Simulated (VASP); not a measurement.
## TiNCl: relaxation of cell and atoms with rev-vdW-DF2

The system is TiNCl.

```
CELL_PARAMETERS angstrom
3.25684 0.00000 0.00000
0.00000 3.93893 0.00000
0.00000 0.00000 7.79050
ATOMIC_POSITIONS crystal
Ti 0.00000 0.50000 0.09888
Ti 0.50000 0.00000 0.90112
N 0.50000 0.50000 0.95026
N 0.00000 0.00000 0.04974
Cl 0.50000 0.50000 0.33396
Cl 0.00000 0.00000 0.66604
```

- Program: VASP 6.6.1
- Task: relaxation of cell and atoms
- Functional: rev-vdW-DF2
- Potentials or basis: VASP PAW PBE potentials, release 64 (Ti_sv, N, Cl)
- Cutoff: 600 eV
- k mesh: 8 × 8 × 4
- Occupations: gaussian, width 0.03 eV
- Spin: no spin polarisation
- Further INCAR settings: ALGO = Normal; EDIFF = 1e-07; IBRION = 2; EDIFFG = -0.005; NSW = 90; ISIF = 3

| Property | Result |
| --- | --- |
| Relaxed volume | 16.65 Å³/atom |
| Relaxed cell | a = 3.257 Å, b = 3.939 Å, c = 7.789 Å, α = 90.00°, β = 90.00°, γ = 90.00° |
| Space group after relaxing (to 0.05 Å) | Pmmn (No. 59) |
| Energy gained by relaxing | 0.0 meV/atom |
| Ionic steps | 2 |
| Pressure after relaxing | 0.0 GPa |
| Band gap on the k mesh | 0.59 eV, direct |

Final structure:
```yaml
crystal:
  lattice:
    - [3.25690, 0.00000, 0.00000]
    - [0.00000, 3.93890, 0.00000]
    - [0.00000, 0.00000, 7.78864]
  atoms:
    - { symbol: Ti, position: [0.00000, 0.50000, 0.09884] }
    - { symbol: Ti, position: [0.50000, 0.00000, 0.90116] }
    - { symbol: N, position: [0.50000, 0.50000, 0.95028] }
    - { symbol: N, position: [0.00000, 0.00000, 0.04972] }
    - { symbol: Cl, position: [0.50000, 0.50000, 0.33394] }
    - { symbol: Cl, position: [0.00000, 0.00000, 0.66606] }
```

Levels at points of the mesh, in eV from the valence-band top:
```tsv
k point	band 21	band 22	band 23	band 24	band 25	band 26	band 27	band 28
(0.00, 0.00, 0.00)	-1.85	-1.70	-0.82	0.00	0.59	1.73	2.11	2.29
(0.50, 0.00, 0.00)	-1.67	-1.67	-1.23	-1.23	1.96	1.96	2.07	2.07
(0.00, 0.50, 0.00)	-2.20	-2.20	-1.63	-1.63	1.45	1.45	2.26	2.26
(0.50, 0.50, 0.00)	-2.33	-2.33	-2.17	-2.17	1.94	1.94	2.17	2.17
(0.00, 0.00, 0.50)	-2.11	-1.67	-0.96	0.00	0.59	1.72	2.00	2.26
(0.50, 0.00, 0.50)	-1.66	-1.66	-1.26	-1.26	1.91	1.91	2.06	2.06
(0.00, 0.50, 0.50)	-1.63	-1.63	-1.49	-1.49	1.45	1.45	2.25	2.25
(0.50, 0.50, 0.50)	-2.40	-2.40	-2.00	-2.00	1.97	1.97	2.13	2.13
```

It took 7.2 min on 2 MPI ranks on AMD EPYC 7R13 Processor (Zen 3), on a shared host, peak memory 0.68 GiB a rank.

Caveat: the PAW data sets were made with another functional, which shifts forces and pressure a little. A k mesh can miss the band edges.
